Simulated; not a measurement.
# Stability checks on a candidate for ZnCdSe2

It was relaxed at this level from a Materials Project cell.

These are results of DFT PBE, scalar-relativistic, plane waves, PAW, not measurements. Plane waves to 420 eV, a 6×6×6 mesh through Γ for the 4-atom cell and 0.02 eV Gaussian smearing; no spin polarisation.

```yaml
crystal:
  lattice:
    - [2.10473, 1.21517, 6.92572]
    - [-2.10473, 1.21517, 6.92572]
    - [0.00000, -2.43033, 6.92572]
  atoms:
    - { symbol: Zn, position: [0.50037, 0.50037, 0.50037] }
    - { symbol: Cd, position: [0.99842, 0.99842, 0.99842] }
    - { symbol: Se, position: [0.86987, 0.86987, 0.86987] }
    - { symbol: Se, position: [0.38133, 0.38133, 0.38133] }
```

Energies over the elements count from the elements' standard structures at the same level, with no fitted energy shifts.

Problem. These tests were run: energy against the elements; random kick, then relaxation without symmetry; phonons on a 2×2×2 q mesh. What do they show?

Solution.

```
                                         test                         result
                  energy against the elements                 −0.647 eV/atom
random kick, then relaxation without symmetry                        returns
                    phonons on a 2×2×2 q mesh  no imaginary mode on the mesh
```

It fails none of these tests. Competing phases weren't compared here.

The reference form of Se is held partly by dispersion forces, which this level lacks. The kick test ran on a coarse mesh. The run for the phonons used a 6×6×6 k mesh. Another cell of ZnCdSe2 relaxed alike, in P-4m2 (a Materials Project cell), lies 12 meV/atom lower, so this cell isn't the stable form at this level.

Wall-clock times, where recorded: PBE single point (4 atoms), 12 s; PBE cell relaxation (2 runs, 4 atoms), 49 s to 2.2 min each; PBE phonon run, 26 min. They ran on one thread of Intel Xeon at 2.7 GHz. Launch command: `dft run input.yaml --threads 1 --pin off --max-ram 2560MiB --backend cpu --events-out ev --progress --plain --runs-dir out`. This isn't a like-for-like benchmark. The hosts were shared with other jobs. The program was a development build.
